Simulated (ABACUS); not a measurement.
# HgI2 (Cmc2_1) in ABACUS: a series of runs, part 2 of 2

ABACUS 3.10.1. Earlier steps stand in the parts before.

**3. Equation of state, LDA, 38.30 Å³/atom (volume scaled by 0.94)**

The input, run_abacus.py:

```python
"""ABACUS run from a structure file: ASE reads it, the script writes STRU, KPT and INPUT."""
import re
import subprocess
import spglib
from ase import Atoms
from ase.io import read
from ase.units import Bohr

atoms = read("HgI2.cif")
cell, frac, numbers = spglib.standardize_cell((atoms.cell[:], atoms.get_scaled_positions(), atoms.numbers), to_primitive=True, symprec=1e-4)
atoms = Atoms(numbers=numbers, cell=cell, scaled_positions=frac, pbc=True)  # the primitive cell
atoms = atoms[(-atoms.numbers).argsort(kind="stable")]  # ABACUS lists atoms element by element
pseudo = {'Hg': 'Hg.upf', 'I': 'I.upf'}
orbital = {}
magmoms = None
kmesh = [6, 6, 2]
params = {
    'suffix': 'HgI2',
    'calculation': 'scf',
    'basis_type': 'pw',
    'pseudo_dir': './',
    'symmetry': 1,
    'dft_functional': 'pz',
    'ecutwfc': 71,
    'pseudo_rcut': 7,
    'nspin': 1,
    'nbands': 41,
    'ks_solver': 'dav',
    'smearing_method': 'fd',
    'smearing_sigma': 0.00367493,
    'scf_thr': 1e-08,
    'scf_nmax': 100,
    'mixing_type': 'broyden',
    'mixing_beta': 0.7,
    'cal_force': 1,
    'cal_stress': 1,
    'kpar': 4,
}

symbols = atoms.get_chemical_symbols()
elements = list(dict.fromkeys(symbols))
lines = ["ATOMIC_SPECIES"] + [f"{e} {atoms.get_masses()[symbols.index(e)]:.4f} {pseudo[e]}" for e in elements]
if orbital:
    lines += ["", "NUMERICAL_ORBITAL"] + [orbital[e] for e in elements]
lines += ["", "LATTICE_CONSTANT", f"{1 / Bohr:.10f}", "", "LATTICE_VECTORS"]
lines += [" ".join(f"{x:.10f}" for x in v) for v in atoms.cell]
lines += ["", "ATOMIC_POSITIONS", "Direct"]
for e in elements:
    lines += ["", e, "0.0", str(symbols.count(e))]
    for i, p in enumerate(atoms.get_scaled_positions(wrap=False)):
        if symbols[i] == e:
            mag = "" if magmoms is None else " mag " + " ".join(str(x) for x in (magmoms[i] if isinstance(magmoms[i], list) else [magmoms[i]]))
            lines.append(" ".join(f"{x:.10f}" for x in p) + " 1 1 1" + mag)
open("STRU", "w").write("\n".join(lines) + "\n")
open("KPT", "w").write("K_POINTS\n0\nGamma\n%d %d %d 0 0 0\n" % tuple(kmesh))
open("INPUT", "w").write("INPUT_PARAMETERS\n" + "".join(f"{k:<20s}{v}\n" for k, v in params.items()))

done = subprocess.run(['mpirun', '-np', '4', 'abacus'])
if done.returncode:
    raise SystemExit(done.returncode)
log = open("OUT.HgI2/running_scf.log").read()
print("final energy (eV):", re.findall(r"FINAL_ETOT_IS (\S+)", log))
```

The input, HgI2.cif:

```cif
data_HgI2
_cell_length_a 4.63696880
_cell_length_b 7.25706777
_cell_length_c 13.65836911
_cell_angle_alpha 90.00000000
_cell_angle_beta 90.00000000
_cell_angle_gamma 90.00000000
_space_group_name_H-M_alt 'Cmc2_1'
_space_group_name_Hall 'C 2c -2'
_space_group_IT_number 36
loop_
_space_group_symop_operation_xyz
'x,y,z'
'-x,-y,z+1/2'
'-x,y,z'
'x,-y,z+1/2'
'x+1/2,y+1/2,z'
'-x+1/2,-y+1/2,z+1/2'
'-x+1/2,y+1/2,z'
'x+1/2,-y+1/2,z+1/2'
loop_
_atom_site_label
_atom_site_type_symbol
_atom_site_symmetry_multiplicity
_atom_site_Wyckoff_symbol
_atom_site_fract_x
_atom_site_fract_y
_atom_site_fract_z
_atom_site_occupancy
Hg1 Hg 4 a 0.5000000000 0.8414000000 0.4961000000 1
I1 I 4 a 0.5000000000 0.0931000000 0.6289000000 1
I2 I 4 a 0.5000000000 0.5894000000 0.3632000000 1
```

Potentials or basis: PseudoDojo NC SR 0.4.1 LDA standard, plane waves.

The run is started by

```console
$ OMP_NUM_THREADS=1 python run_abacus.py > log
```

It took 4.9 min on 4 MPI ranks of Intel Xeon at 2.50GHz (Skylake/Cascade Lake), shared host; peak memory 1.4 GiB.

The run converged. Its results:

```
Free energy            : -10490.7861 eV
Pressure               : 0.5 GPa
Largest force          : 0.511 eV/Å
Band gap on the k mesh : 1.92 eV, indirect (least direct gap 2.17 eV)
```

Caveat: spin-orbit coupling is left out, which moves the levels of the heavy elements.

**4. Equation of state, LDA, 39.12 Å³/atom (volume scaled by 0.96)**

run_abacus.py is that of step 3.

Edit HgI2.cif of step 3 so:

```diff
@@ -1,5 +1,5 @@
 data_HgI2
-_cell_length_a 4.63696880
-_cell_length_b 7.25706777
-_cell_length_c 13.65836911
+_cell_length_a 4.66962459
+_cell_length_b 7.30817556
+_cell_length_c 13.75455798
 _cell_angle_alpha 90.00000000
```

The run is started by

```console
$ OMP_NUM_THREADS=1 python run_abacus.py > log
```

It took 4.9 min on 4 MPI ranks of Intel Xeon at 2.50GHz (Skylake/Cascade Lake), shared host; peak memory 1.5 GiB.

It converged, with:

```yaml
Free_energy: -10490.7903 eV
Pressure: -0.2 GPa
Largest_force: 0.313 eV/Å
Band_gap_on_the_k_mesh: 1.91 eV, indirect (least direct gap 2.15 eV)
```

Caveat: spin-orbit coupling is left out, which moves the levels of the heavy elements.

**5. Equation of state, LDA, 39.93 Å³/atom (volume scaled by 0.98)**

run_abacus.py is that of step 4.

Edit HgI2.cif of step 4 so:

```diff
@@ -1,5 +1,5 @@
 data_HgI2
-_cell_length_a 4.66962459
-_cell_length_b 7.30817556
-_cell_length_c 13.75455798
+_cell_length_a 4.70182992
+_cell_length_b 7.35857837
+_cell_length_c 13.84942000
 _cell_angle_alpha 90.00000000
```

The run is started by

```console
$ OMP_NUM_THREADS=1 python run_abacus.py > log
```

Run time: 4.9 min. Hardware: 4 MPI ranks of Intel Xeon at 2.50GHz (Skylake/Cascade Lake), shared host; peak memory 1.5 GiB.

It converged, with:

```
Free energy            : -10490.7739 eV
Pressure               : -0.9 GPa
Largest force          : 0.149 eV/Å
Band gap on the k mesh : 1.90 eV, indirect (least direct gap 2.12 eV)
```

Caveat: spin-orbit coupling is left out, which moves the levels of the heavy elements.

**6. Equation of state, LDA, 40.75 Å³/atom**

run_abacus.py is that of step 5.

Edit HgI2.cif of step 5 so:

```diff
@@ -1,5 +1,5 @@
 data_HgI2
-_cell_length_a 4.70182992
-_cell_length_b 7.35857837
-_cell_length_c 13.84942000
+_cell_length_a 4.73360000
+_cell_length_b 7.40830000
+_cell_length_c 13.94300000
 _cell_angle_alpha 90.00000000
```

Potentials or basis: PseudoDojo NC SR 0.4.1 LDA standard, plane waves.

The run is started by

```console
$ OMP_NUM_THREADS=1 python run_abacus.py > log
```

Wall time 4.7 min (4 MPI ranks of Intel Xeon at 2.50GHz (Skylake/Cascade Lake), shared host); peak memory 1.5 GiB.

The run converged. Its results:

* Free energy: -10490.7396 eV
* Pressure: -1.4 GPa
* Largest force: 0.117 eV/Å
* Band gap on the k mesh: 1.88 eV, indirect (least direct gap 2.08 eV)

Caveat: spin-orbit coupling is left out, which moves the levels of the heavy elements.

**7. Equation of state, LDA, 41.56 Å³/atom (volume scaled by 1.02)**

run_abacus.py is that of step 6.

Edit HgI2.cif of step 6 so:

```diff
@@ -1,5 +1,5 @@
 data_HgI2
-_cell_length_a 4.73360000
-_cell_length_b 7.40830000
-_cell_length_c 13.94300000
+_cell_length_a 4.76494926
+_cell_length_b 7.45736302
+_cell_length_c 14.03534044
 _cell_angle_alpha 90.00000000
```

The run is started by

```console
$ OMP_NUM_THREADS=1 python run_abacus.py > log
```

Wall time 4.8 min (4 MPI ranks of Intel Xeon at 2.50GHz (Skylake/Cascade Lake), shared host); peak memory 1.5 GiB.

The run converged. Its results:

```yaml
Free_energy: -10490.6895 eV
Pressure: -1.9 GPa
Largest_force: 0.260 eV/Å
Band_gap_on_the_k_mesh: 1.86 eV, indirect (least direct gap 2.02 eV)
```

Caveat: spin-orbit coupling is left out, which moves the levels of the heavy elements.

**8. Equation of state, LDA, 42.38 Å³/atom (volume scaled by 1.04)**

run_abacus.py is that of step 7.

Edit HgI2.cif of step 7 so:

```diff
@@ -1,5 +1,5 @@
 data_HgI2
-_cell_length_a 4.76494926
-_cell_length_b 7.45736302
-_cell_length_c 14.03534044
+_cell_length_a 4.79589135
+_cell_length_b 7.50578881
+_cell_length_c 14.12648157
 _cell_angle_alpha 90.00000000
```

The run is started by

```console
$ OMP_NUM_THREADS=1 python run_abacus.py > log
```

It took 4.7 min on 4 MPI ranks of Intel Xeon at 2.50GHz (Skylake/Cascade Lake), shared host; peak memory 1.6 GiB.

Results (log left out):

* Free energy: -10490.6256 eV
* Pressure: -2.3 GPa
* Largest force: 0.400 eV/Å
* Band gap on the k mesh: 1.85 eV, indirect (least direct gap 1.96 eV)

Caveat: spin-orbit coupling is left out, which moves the levels of the heavy elements.

**9. Equation of state, LDA, 43.19 Å³/atom (volume scaled by 1.06)**

run_abacus.py is that of step 8.

Edit HgI2.cif of step 8 so:

```diff
@@ -1,5 +1,5 @@
 data_HgI2
-_cell_length_a 4.79589135
-_cell_length_b 7.50578881
-_cell_length_c 14.12648157
+_cell_length_a 4.82643926
+_cell_length_b 7.55359767
+_cell_length_c 14.21646158
 _cell_angle_alpha 90.00000000
```

Potentials or basis: PseudoDojo NC SR 0.4.1 LDA standard, plane waves.

The run is started by

```console
$ OMP_NUM_THREADS=1 python run_abacus.py > log
```

Run time: 4.9 min. Hardware: 4 MPI ranks of Intel Xeon at 2.50GHz (Skylake/Cascade Lake), shared host; peak memory 1.6 GiB.

The run converged. Its results:

| Property | Result |
| --- | --- |
| Free energy | -10490.5496 eV |
| Pressure | -2.7 GPa |
| Largest force | 0.528 eV/Å |
| Band gap on the k mesh | 1.83 eV, indirect (least direct gap 1.91 eV) |

Caveat: spin-orbit coupling is left out, which moves the levels of the heavy elements.

**10. Equation of state, LDA**

No new run: the results of the series are fitted here.

Results:

* Equilibrium volume: 38.86 Å³/atom
* Bulk modulus at fixed shape and positions: 33 GPa
* Pressure derivative of the bulk modulus: 5.3

Energy against volume, from the lowest point:
```csv
volume (Å³/atom),energy (meV/atom)
38.301,0.70
39.116,0.00
39.931,2.72
40.746,8.44
41.561,16.80
42.376,27.45
43.191,40.11
```

Caveat: the cell was scaled at fixed shape and fractional positions, which overstates the stiffness of a crystal with free parameters, most of all of layers and chains.
